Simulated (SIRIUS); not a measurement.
## ZnCdTeSe: equation of state with PBEsol

Crystal: ZnCdTeSe.

```
Te Cd Se Zn
1.0
     2.18543    1.26176    7.21256
    -2.18543    1.26176    7.21256
     0.00000   -2.52352    7.21256
Te Cd Se Zn
1 1 1 1
Direct
  0.50669 0.50669 0.50669
  0.11829 0.11829 0.11829
  0.99487 0.99487 0.99487
  0.63015 0.63015 0.63015
```

The cell comes from a database or a generator and needn't be the stable form of this composition.

```
Program             : SIRIUS 7.12.0
Task                : equation of state
Functional          : PBEsol
Potentials or basis : all-electron FP-LAPW
Cutoff              : 172 eV
Basis               : apw+lo standard
k mesh              : 7 × 7 × 7
Occupations         : fermi-dirac, width 0.05 eV
Spin                : no spin polarisation
```

```json
{"Equilibrium volume": "28.07 Å³/atom (rough: see the caveat)", "Bulk modulus at fixed shape and positions": "52 GPa (rough)"}
```

Energy against volume, from the lowest point:
```
volume (Å³/atom)  energy (meV/atom)
          28.043               0.00
          28.639               1.73
          29.236               7.19
          29.833              15.71
          30.429              27.08
          31.026              40.88
          31.623              56.85
```

All runs of the series together: 46 min on 2 threads of Intel(R) Xeon(R) Platinum 8375C CPU @ 2.90GHz (Ice Lake), with other jobs on the host.

Caveat: the minimum lies near or beyond the end of the volumes run; the cell was scaled at fixed shape and fractional positions, which overstates the stiffness of a crystal with free parameters, most of all of layers and chains. The run has no spin-orbit coupling, so splittings on Te are missing.
